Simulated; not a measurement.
## Bi: levels along high-symmetry lines

```
Bi
1.0
     3.48860   -3.13258    0.00000
     3.48860    3.13258    0.00000
    -1.26023    0.00000    3.11355
Bi
2
Direct
  0.24694 0.24694 0.14262
  0.75306 0.75306 0.85738
```

Atoms are numbered in the order listed.

The cell is the one relaxed in the Materials Project (mp-23157), not relaxed further here; entries there can be hypothetical.

No spin–orbit coupling, which matters for the heavy atoms here.

These are results of an electronic-structure code, DFT, r2SCAN, all-electron LAPW, scalar-relativistic, not measurements.

Settings: a Γ-centred 9×9×13 k mesh, Fermi–Dirac smearing of 0.05 eV, basis error target 0.25 meV/atom, no spin polarisation.

Points in fractions of the reciprocal vectors of this cell: Γ (0, 0, 0), C (-0.485, 0.485, 0), C2 (-0.515, -0.485, 0), Y2 (-0.5, -0.5, 0), M2 (-0.5, -0.5, 0.5), D (-0.698, -0.302, 0.5), D2 (-0.302, 0.302, 0.5), A (0, 0, 0.5). The path joins them by straight lines in the order Γ–C–C2–Y2–Γ–M2–D–D2–A; legs that retrace an earlier one aren't tabulated. Energies are in eV from the Fermi level.

(1) Is there a gap?

(2) List the levels between -14 and 6.5 eV at the symmetry points.

Answers

(1) none: bands cross the Fermi level, a metal.

(2) 
Γ: -13.65, -9.43, -3.26, -2.97, 3.17, 3.21, 3.93, 4.33, 4.47
C: -11.68, -11.42, -5.12, -5.10, 3.33, 4.12, 5.43, 5.78
C2: -11.68, -11.42, -5.12, -5.10, 3.33, 4.12, 5.43, 5.78
Y2: -11.68, -11.41, -5.13, -5.11, 3.33, 4.12, 5.44, 5.82
M2: -10.54, -9.62, -3.93, -3.01, -2.40, -0.50, 1.37, 1.82
D: -10.23, -10.12, -4.18, -4.02, -0.10, 0.39, 1.79, 2.36, 5.92, 6.16
D2: -10.23, -10.12, -4.18, -4.02, -0.10, 0.39, 1.79, 2.36, 5.92, 6.16
A: -11.17, -9.23, -4.07, -2.63, -1.76, 1.19, 1.54, 1.76

Run time: the run behind this (2 atoms in its input) took 2.9 min of wall time on one thread (processor not recorded). The program was a development build.
